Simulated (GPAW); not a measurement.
Wanted: an ASE script for a GPAW 26.7.0 run.

```
Task                : relaxation of cell and atoms
Functional          : PBEsol
Potentials or basis : PAW data sets generated in the run's folder for this functional
Cutoff              : 800 eV
Basis               : pw
k mesh              : 8 × 8 × 6
Occupations         : fermi-dirac, width 0.05 eV
Spin                : no spin polarisation
Target pressure     : 5 GPa
Maxiter             : 150
Optimizer           : BFGS
Fmax                : 0.02 eV/Å
Max steps           : 60
Target pressure     : 5 GPa
Convergence         : density=1e-05 forces=0.0001
```

MgSi:

```
Si Mg
1.0
     2.90839    0.00000    0.00000
     0.00000    2.90839    0.00000
     0.00000    0.00000    4.10343
Si Mg
1 1
Direct
  0.50000 0.50000 0.50000
  0.00000 0.00000 0.00000
```

The cell comes from a database or a generator and needn't be the stable form of this composition.

These files were run (other wordings do the same):

run.py

```python
from ase import Atoms
from ase.filters import FrechetCellFilter
from ase.io import write
from ase.optimize import BFGS
from ase.units import GPa
from gpaw import GPAW, PW, setup_paths

setup_paths.insert(0, '.')

atoms = Atoms(['Si', 'Mg'],
              cell=[[2.908394, 0.0, 0.0],
                    [0.0, 2.908394, 0.0],
                    [0.0, 0.0, 4.103427]],
              scaled_positions=[[0.5, 0.5, 0.5],
                                [0.0, 0.0, 0.0]],
              pbc=True)

calc = GPAW(mode=PW(800),
            xc='PBEsol',
            kpts={'size': (8, 8, 6), 'gamma': True},
            occupations={'name': 'fermi-dirac', 'width': 0.05},
            nbands=15,
            convergence={'density': 1e-05, 'forces': 0.0001},
            maxiter=150,
            txt='gpaw.txt')
atoms.calc = calc
opt = BFGS(FrechetCellFilter(atoms, scalar_pressure=5 * GPa), trajectory='relax.traj', logfile='-')
done = opt.run(fmax=0.02, steps=60)
calc.write('gs.gpw')
write('result.traj', atoms)
print('Converged:', done)
print('Cell:', atoms.cell.cellpar().round(4))
print('Volume:', round(atoms.get_volume(), 4))
print(atoms.get_scaled_positions().round(5))
```

Potentials or basis: PAW data sets generated in the run's folder for this functional, pw.

Launch:

```sh
$ gpaw-setup -f PBEsol Mg Si
$ OMP_NUM_THREADS=1 python run.py
```

It gave:

* Relaxed volume: 15.90 Å³/atom
* Relaxed cell: a = 2.839 Å, b = 2.839 Å, c = 3.944 Å, α = 90.00°, β = 90.00°, γ = 90.00°
* Space group after relaxing (to 0.05 Å): P4/mmm (No. 123)
* Energy change on relaxing (the enthalpy is what falls): +9.8 meV/atom
* Ionic steps: 4
* Pressure after relaxing: 4.9 GPa
* Band gap on the k mesh: none (metal or under the smearing width)

Caveat: the real-space grid changes only in steps as the cell moves.

Wall time 72 s on 1 thread of Arm Neoverse V1 (shared host), peak memory 0.25 GiB.
